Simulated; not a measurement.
# SiO2 (R32): a series of runs

The runs below take SiO2 through band structure, with LDA, PBEsol, r2SCAN.

Everything below comes from runs of the program. Logs are shortened: lines on timing, memory, paths and dates and some standing lists are left out, and cuts for length are marked.

## Step 1: Starting point

Symmetry: R32, No. 155, trigonal system. The conventional cell has a = 7.951 Å, b = 7.951 Å, c = 7.850 Å, α = 90.00°, β = 90.00°, γ = 120.00°. Si (site symmetry 2) is surrounded by 4 O at 1.61 to 1.62 Å. O (site symmetry 2) is surrounded by 2 Si at 1.61 Å. O (site symmetry 2) has 2 Si at 1.62 Å as nearest neighbours.

The cell comes from a database or a generator and needn't be the stable form of this composition.

## Step 2: Band structure, LDA

Input file input.yaml:

```yaml
crystal:
  lattice:
    - [3.9755720963, 2.29529762, 2.6165425814]
    - [-3.9755720963, 2.29529762, 2.6165425814]
    - [0.0, -4.59059524, 2.6165425814]
  atoms:
    - { symbol: Si, position: [0.28432908, 0.5, 0.71567092] }
    - { symbol: Si, position: [0.5, 0.71567092, 0.28432908] }
    - { symbol: Si, position: [0.71567092, 0.28432908, 0.5] }
    - { symbol: O, position: [0.333518335, 0.666481665, 0.0] }
    - { symbol: O, position: [0.666481665, 0.0, 0.333518335] }
    - { symbol: O, position: [0.0, 0.333518335, 0.666481665] }
    - { symbol: O, position: [0.69051177, 0.5, 0.30948823] }
    - { symbol: O, position: [0.5, 0.30948823, 0.69051177] }
    - { symbol: O, position: [0.30948823, 0.69051177, 0.5] }
hamiltonian:
  xc: lda
  pseudopotentials: { kind: paw }
kpoints:
  mp_grid: { grid: [5, 5, 5] }
  band_path:
    path:
      - [0.0, 0.0, 0.0]
      - [0.4416253284, -0.5583746716, 0.4416253284]
      - [0.5, -0.5, 0.5]
      - [0.3832506568, 0.3832506568, 0.3832506568]
      - [0.0, 0.0, 0.0]
      - [0.5, -0.5, 0.0]
      - [0.5583746716, -0.4416253284, -0.4416253284]
      - [0.6167493432, -0.3832506568, -0.3832506568]
      - [0.5, 0.0, 0.0]
      - [0.5, -0.5, 0.5]
    npoints: 10
scf:
  occupations: { method: fermi_dirac, width: 0.05 }
  n_extra_bands: 22
output:
  forces: true
  stress: true
  eigenvalues: true
  fatbands: true
  write_density: true
  write_potential: true
  elf: true
  volumetric_format: npy
```

Potentials or basis: built-in PAW.

Command:

```console
$ dft run input.yaml --threads 4 --pin off --max-ram 11264MiB --backend cpu --events-out ev --progress --plain --runs-dir out
```

The program printed:

```text
Warning: RAYON_NUM_THREADS=4 ignored (pool sized by the plan → 4); use --threads N
scf.n_extra_bands = 22 over 24 filled bands (N_el = 48.0): the run solves 46 bands
Engine: dft, aarch64-unknown-linux-gnu
Pseudopotentials: kind: paw
Pseudopotential: Si, paw, valence charge 4, recommended cutoff 420 eV (normal), Si.paw
Pseudopotential: O, paw, valence charge 6, recommended cutoff 420 eV (normal), O.paw
Functional definition: SPW92
  exchange = slater_x
  correlation = pw_c
Crystal: 9 atoms, lattice volume = 143.258 Å³
Basis set: ecut = 420 eV, 2799 PW (Γ)
Bands: 46, of which v1, the nominal top of the filled ones, is band 24 counted from 1 (23 counted from 0)
Symmetry: 6 space group operations
Space group: R32 (ITA 155), of the structure as read, at distance tolerance 5.2e-5 Å
k-points: 19 of 125 (time reversal used)
Non-local potential: Si, projectors of the file, l = 0: 2, l = 1: 2, l = 2: 2
Non-local potential: O, projectors of the file, l = 0: 2, l = 1: 2, l = 2: 1
PAW form: soft (Blöchl's): semilocal exchange-correlation on the pseudo side does not see the compensation charge
PAW frozen core: Si, regenerated for the run's functional, and the local potential with it (the file was generated under x = pbe(κ = 0.804, μ = 0.2195149727645171), c = pbe(β = 0.06672455060314922))
PAW frozen core: O, regenerated for the run's functional, and the local potential with it (the file was generated under x = pbe(κ = 0.804, μ = 0.2195149727645171), c = pbe(β = 0.06672455060314922))
PAW one-centre angular grid: Si, 110 points (default); XC on 64 Gauss nodes
PAW one-centre angular grid: O, 110 points (default); XC on 64 Gauss nodes
Initial density: superposition of atomic densities (neutral atoms: chi_scale 0, normalization atom), corrected by the library's trained network
Initial wavefunctions: pseudopotential atomic-orbital guess
Functional: x = slater, c = lda
SCF iter   1: F=—  HF=-5167.825648 eV  |F-HF|=—  |Δ(HF+E_count)|=         —  Δρ=1.24e-2  dr2=1.98e-1  ethr=1.77e-3  ⟨swp⟩=6.0  Hψ=4552  notcnv=0  defer=156
preconditioner: auto → Resta (q_TF=auto, 2.274 Å⁻¹)  ε∞=2.3  [insulator: Δε(μ)=5.364 eV  Ē_g=18.767 eV  σ=0.050 eV  W_gap=1.00  n_scr=24 (ndim 8)  ℏωp=21.5 eV  f_vac=0.297  D(μ)=0.00/eV (n_scr^D=0)  ε∞_Penn≈2.3]
SCF iter   2: F=—  HF=-5167.770995 eV  |F-HF|=—  |Δ(HF+E_count)|=   5.47e-2  Δρ=3.64e-3  dr2=6.91e-3  ethr=4.12e-4  ⟨swp⟩=2.9  Hψ=1558  notcnv=0  defer=303
SCF iter   3: F=—  HF=-5167.769056 eV  |F-HF|=—  |Δ(HF+E_count)|=   1.94e-3  Δρ=1.43e-3  dr2=2.00e-3  ethr=1.44e-5  ⟨swp⟩=2.1  Hψ=900  notcnv=0  defer=303
SCF iter   4: F=—  HF=-5167.768651 eV  |F-HF|=—  |Δ(HF+E_count)|=   4.04e-4  Δρ=3.48e-4  dr2=1.57e-4  ethr=4.17e-6  ⟨swp⟩=1.0  Hψ=571  notcnv=0  defer=303
SCF iter   5: F=—  HF=-5167.768662 eV  |F-HF|=—  |Δ(HF+E_count)|=   1.06e-5  Δρ=1.25e-4  dr2=1.80e-5  ethr=3.27e-7  ⟨swp⟩=2.6  Hψ=998  notcnv=0  defer=303
SCF iter   6: F=—  HF=-5167.768659 eV  |F-HF|=—  |Δ(HF+E_count)|=   2.62e-6  Δρ=2.27e-5  dr2=9.06e-7  ethr=3.75e-8  ⟨swp⟩=2.0  Hψ=894  notcnv=0  defer=303
SCF iter   7: F=-5167.768660 eV  HF=-5167.768660 eV  |F-HF|=1.94e-7  |Δ(HF+E_count)|=   8.17e-7  Δρ=5.39e-6  dr2=5.77e-8  ethr=2.08e-10  ⟨swp⟩=18.8  Hψ=7578  notcnv=0
SCF 1 converged in 7 iterations: F = -5167.768660 eV  dr2 = 5.77e-8
NSCF: frozen V_eff on 91 k-points
SCF converged after 7 iterations
Free energy (F): -5167.768660 eV
Harris-Foulkes:  -5167.768660 eV  (|F-HF|=1.94e-7)
Internal energy: -5167.768660 eV  (E = F + TS)
E sigma→0 (E₀):  -5167.768660 eV
Fermi energy:    2.852220 eV
--- Per-component energies (eV) ---
  E_band       = -321.404882
  E_kinetic    = 1200.211551
  E_local      = -3845.980139  (includes V_loc(G=0)·N_el)
  E_nonlocal   = 376.211051
  E_hartree    = 1445.248590
  E_xc         = -601.927474
  E_vxc        = -704.357243  (∫ρ·V_xc dr)
  E_paw        = -2348.675308  (= ΣΔE_a)
  E_vpaw       = -238.005290  (= ΣTr[D̂ρ^β])
  E_aug_tail   = 0.015827  (compensation charges beyond the density's cutoff)
  E_ewald      = -1393.707279
  E_core_change = 0.834521  (= ΣΔE_core)
  E_smearing   = -0.000000  (= −TS)
  E_closure    = 0.000000  (closes the sum)
  Σ components = -5167.768660   (vs F -5167.768660, Δ=0.00e0)
--- Forces (eV/Å), atoms counted from 1 ---
  atom   1  Si     0.07230234     0.12523132     0.00000000
  atom   2  Si     0.07230234    -0.12523132     0.00000000
  atom   3  Si    -0.14460468     0.00000000     0.00000000
  atom   4  O      0.07907423    -0.00000000     0.00000000
  atom   5  O     -0.03953712    -0.06848029     0.00000000
  atom   6  O     -0.03953712     0.06848029     0.00000000
  atom   7  O     -0.04065545    -0.07041730     0.00000000
  atom   8  O     -0.04065545     0.07041730     0.00000000
  atom   9  O      0.08131090     0.00000000     0.00000000
  max |Σ_I F_I| component: 8.33e-17 eV/Å
--- Stress (GPa, compression-positive) ---
       -1.473796       0.000000      -0.000000
        0.000000      -1.473796       0.000000
       -0.000000       0.000000      -1.477236
  P = ⅓ Tr σ = -1.4749 GPa (-14.749 kbar)
--- Band table (eV; the first three rows and the last of 19) ---
  k-point 0: bands = ["-19.1051", "-17.4921", "-17.4921", "-17.0468", "-16.8807", "-16.8807", "-8.2857", "-8.2857", "-5.6618", "-4.9558", "-4.9558", "-4.5606", "-3.7023", "-2.6039", "-2.6039", "-1.8281", "-1.7599", "-1.7599", "-1.6885", "-0.8135", "-0.8135", "-0.3491", "-0.3491", "-0.0041", "5.5552", "9.0695", "9.1399", "9.3127", "9.3127", "10.0599", "10.0599", "10.9099", "10.9253", "10.9253", "10.9873", "13.0304", "13.0304", "13.8777", "13.8777", "14.3467", "15.0640", "15.3041", "15.3041", "15.5387", "16.1806", "16.4190"]
  k-point 1: bands = ["-19.0362", "-17.7896", "-17.3019", "-17.0289", "-16.9251", "-16.8358", "-8.6082", "-7.7657", "-5.6558", "-5.0697", "-4.9065", "-4.6227", "-3.6826", "-2.6574", "-2.5107", "-2.0206", "-1.7657", "-1.7457", "-1.6325", "-0.8635", "-0.7996", "-0.5905", "-0.2032", "-0.0824", "5.9228", "8.7171", "9.0826", "9.4447", "9.5729", "10.0100", "10.3546", "10.8343", "10.9216", "11.0306", "11.2622", "12.6709", "12.8554", "13.7457", "13.8222", "14.4817", "14.9718", "15.0054", "15.1910", "15.3912", "15.9206", "16.3300"]
  k-point 2: bands = ["-18.8875", "-18.0777", "-17.2317", "-16.9861", "-16.9346", "-16.8320", "-8.7525", "-7.2154", "-5.7079", "-5.2033", "-4.8873", "-4.7419", "-3.6558", "-2.7134", "-2.4025", "-2.2917", "-1.7104", "-1.6800", "-1.6060", "-0.9952", "-0.8431", "-0.7706", "-0.2596", "-0.0511", "6.8117", "7.9988", "8.7429", "9.4780", "10.0657", "10.2775", "10.8063", "10.9005", "11.0254", "11.3262", "11.4604", "12.1454", "12.5841", "13.1053", "13.8191", "14.2647", "14.6609", "14.8277", "15.1717", "15.3254", "16.1547", "16.7857"]
  k-point 18: bands = ["-18.4549", "-18.1085", "-17.8883", "-16.9871", "-16.8478", "-16.8284", "-7.7576", "-6.9306", "-6.3139", "-5.4562", "-4.9508", "-4.7786", "-3.6309", "-2.8226", "-2.4092", "-2.3718", "-2.0852", "-1.3593", "-1.2302", "-0.9752", "-0.9509", "-0.8999", "-0.7172", "-0.5800", "8.2334", "8.7044", "9.2897", "9.4377", "9.9647", "10.1719", "10.4312", "11.0777", "11.7376", "11.7981", "12.0007", "12.2450", "12.3105", "12.4949", "12.8216", "13.4229", "14.3578", "14.8544", "15.4658", "15.8399", "16.5813", "16.8512"]
```

It took 34 s on 4 threads of Arm Neoverse N1, shared host; peak memory 0.62 GiB.

Results:

```yaml
Free_energy: -5167.7687 eV
Pressure: -1.5 GPa
Largest_force: 0.145 eV/Å
Band_gap_on_the_k_mesh: 5.54 eV, indirect (least direct gap 5.56 eV)
Band_gap_along_the_path: 5.54 eV, indirect (least direct gap 5.56 eV)
```

Forces in eV/Å, atoms in the order of the input:
```
Si   0.072  0.125  0.000
Si   0.072 -0.125  0.000
Si  -0.145  0.000  0.000
O    0.079  0.000  0.000
O   -0.040 -0.068  0.000
O   -0.040  0.068  0.000
O   -0.041 -0.070  0.000
O   -0.041  0.070  0.000
O    0.081  0.000  0.000
```

Levels at the corners of the path, in eV from the valence-band top:
| point | band 21 | band 22 | band 23 | band 24 | band 25 | band 26 | band 27 | band 28 |
| --- | --- | --- | --- | --- | --- | --- | --- | --- |
| Γ | -0.83 | -0.37 | -0.37 | -0.02 | 5.54 | 9.05 | 9.12 | 9.30 |
| P | -0.98 | -0.93 | -0.91 | -0.61 | 8.50 | 8.91 | 8.99 | 9.63 |
| Z | -0.99 | -0.99 | -0.79 | -0.79 | 8.55 | 8.95 | 9.29 | 9.29 |
| Q | -0.99 | -0.94 | -0.73 | -0.40 | 8.42 | 8.65 | 8.89 | 9.57 |
| Γ | -0.83 | -0.37 | -0.37 | -0.02 | 5.54 | 9.05 | 9.12 | 9.30 |
| F | -0.98 | -0.81 | -0.46 | -0.17 | 7.83 | 8.41 | 8.68 | 9.00 |
| P1 | -0.98 | -0.93 | -0.91 | -0.61 | 8.50 | 8.91 | 8.99 | 9.63 |
| Q1 | -0.99 | -0.94 | -0.73 | -0.40 | 8.42 | 8.65 | 8.89 | 9.57 |
| L | -0.86 | -0.80 | -0.29 | -0.06 | 7.15 | 7.64 | 8.68 | 9.44 |
| Z | -0.99 | -0.99 | -0.79 | -0.79 | 8.55 | 8.95 | 9.29 | 9.29 |

Caveat: the pressure holds a Pulay correction of +0.7 GPa for the finite cutoff; the PAW data sets come from PBE, with cores solved anew for the run's functional, which leaves a small shift of forces and pressure.

## Step 3: Band structure, PBEsol

Edit input.yaml of step 2 so:

```diff
@@ -16,3 +16,3 @@
 hamiltonian:
-  xc: lda
+  xc: pbesol
   pseudopotentials: { kind: paw }
@@ -40,6 +40,2 @@
   eigenvalues: true
-  fatbands: true
-  write_density: true
-  write_potential: true
-  elf: true
-  volumetric_format: npy
+  fatbands: false
```

Potentials or basis: built-in PAW.

Command:

```console
$ dft run input.yaml --threads 4 --pin off --max-ram 11264MiB --backend cpu --events-out ev --progress --plain --runs-dir out
```

It took 23 s on 4 threads of Arm Neoverse N1, shared host; peak memory 0.6 GiB.

Results (log left out):

* Free energy: -5239.6261 eV
* Pressure: 2.0 GPa
* Largest force: 0.260 eV/Å
* Band gap on the k mesh: 5.72 eV, indirect (least direct gap 5.74 eV)
* Band gap along the path: 5.72 eV, indirect (least direct gap 5.74 eV)

Forces on the atoms (eV/Å):
```
Si   0.105  0.182  0.000
Si   0.105 -0.182  0.000
Si  -0.210  0.000  0.000
O   -0.183  0.000  0.000
O    0.092  0.159  0.000
O    0.092 -0.159  0.000
O    0.130  0.225  0.000
O    0.130 -0.225  0.000
O   -0.260  0.000  0.000
```

Stress tensor (GPa, compression positive):
```
1.94 0.00 0.00
0.00 1.94 0.00
0.00 0.00 2.06
```

Levels at the corners of the path, in eV from the valence-band top:
```csv
point,band 21,band 22,band 23,band 24,band 25,band 26,band 27,band 28
Γ,-0.82,-0.36,-0.36,-0.02,5.72,9.27,9.31,9.40
P,-0.97,-0.92,-0.91,-0.61,8.79,9.00,9.25,9.77
Z,-0.98,-0.98,-0.78,-0.78,8.83,9.21,9.40,9.40
Q,-0.98,-0.93,-0.73,-0.40,8.71,8.73,9.14,9.74
Γ,-0.82,-0.36,-0.36,-0.02,5.72,9.27,9.31,9.40
F,-0.97,-0.81,-0.46,-0.17,8.01,8.60,8.91,9.14
P1,-0.97,-0.92,-0.91,-0.61,8.79,9.00,9.25,9.77
Q1,-0.98,-0.93,-0.73,-0.40,8.71,8.73,9.14,9.74
L,-0.85,-0.80,-0.29,-0.06,7.32,7.88,8.83,9.58
Z,-0.98,-0.98,-0.78,-0.78,8.83,9.21,9.40,9.40
```

Caveat: the pressure holds a Pulay correction of +0.5 GPa for the finite cutoff; the PAW data sets come from PBE, with cores solved anew for the run's functional, which leaves a small shift of forces and pressure.

## Step 4: Band structure, r2SCAN

Edit input.yaml of step 3 so:

```diff
@@ -16,3 +16,3 @@
 hamiltonian:
-  xc: pbesol
+  xc: r2scan
   pseudopotentials: { kind: paw }
@@ -41 +41,5 @@
   fatbands: false
+  write_density: true
+  write_potential: true
+  elf: true
+  volumetric_format: npy
```

Command:

```console
$ dft run input.yaml --threads 4 --pin off --max-ram 11264MiB --backend cpu --events-out ev --progress --plain --runs-dir out
```

Wall time 42 s (4 threads of Arm Neoverse N1, shared host); peak memory 0.9 GiB.

The run converged. Its results:

```yaml
Free_energy: -5339.9396 eV
Pressure: 0.0 GPa
Largest_force: 0.097 eV/Å
Band_gap_on_the_k_mesh: 6.36 eV, indirect (least direct gap 6.37 eV)
Band_gap_along_the_path: 6.36 eV, indirect (least direct gap 6.37 eV)
```

Forces in eV/Å, atoms in the order of the input:
```
Si   0.049  0.084  0.000
Si   0.049 -0.084  0.000
Si  -0.097  0.000  0.000
O   -0.006  0.000  0.000
O    0.003  0.006  0.000
O    0.003 -0.006  0.000
O    0.001  0.001  0.000
O    0.001 -0.001  0.000
O   -0.001  0.000  0.000
```

Stress tensor (GPa, compression positive):
```
-0.06  0.00  0.00
 0.00 -0.06  0.00
 0.00  0.00  0.20
```

Levels at the corners of the path, in eV from the valence-band top:
```
point  band 22  band 23  band 24  band 25  band 26  band 27
    Γ    -0.36    -0.36    -0.02     6.36     9.90    10.33
    P    -0.93    -0.90    -0.61     9.27     9.82    10.05
    Z    -1.00    -0.79    -0.79     9.32     9.79    10.43
    Q    -0.93    -0.73    -0.40     9.19     9.74     9.78
    Γ    -0.36    -0.36    -0.02     6.36     9.90    10.33
    F    -0.82    -0.46    -0.17     8.68     9.42     9.55
   P1    -0.93    -0.90    -0.61     9.27     9.82    10.05
   Q1    -0.93    -0.73    -0.40     9.19     9.74     9.78
    L    -0.81    -0.29    -0.06     8.04     8.44     9.80
    Z    -1.00    -0.79    -0.79     9.32     9.79    10.43
```

Caveat: the PAW data sets come from PBE, with cores solved anew for the run's functional, which leaves a small shift of forces and pressure.

## Step 5: Summary

| level | cutoff (eV) | gap on the mesh (eV) | pressure (GPa) | largest force (eV/Å) |
| --- | --- | --- | --- | --- |
| LDA | 420 | 5.54 | -1.5 | 0.14 |
| PBEsol | 420 | 5.72 | 2.0 | 0.26 |
| r2SCAN | 500 | 6.36 | 0.0 | 0.10 |

Alike in all rows: task band structure; potentials or basis built-in PAW; no spin polarisation; cell as given; k mesh 5 × 5 × 5; smearing fermi-dirac 0.05 eV.

On the cell as given the gap runs from 5.54 eV (LDA) to 6.36 eV (r2SCAN). The pressure there spans -1.5 GPa (LDA) to 2.0 GPa (PBEsol); a positive pressure means that this level wants a larger cell, a negative one a smaller.

Caveats: the PAW data sets come from PBE, with cores solved anew for the run's functional, which leaves a small shift of forces and pressure.

Total energies depend on the potentials used, so only differences within one code and one set of settings carry meaning.
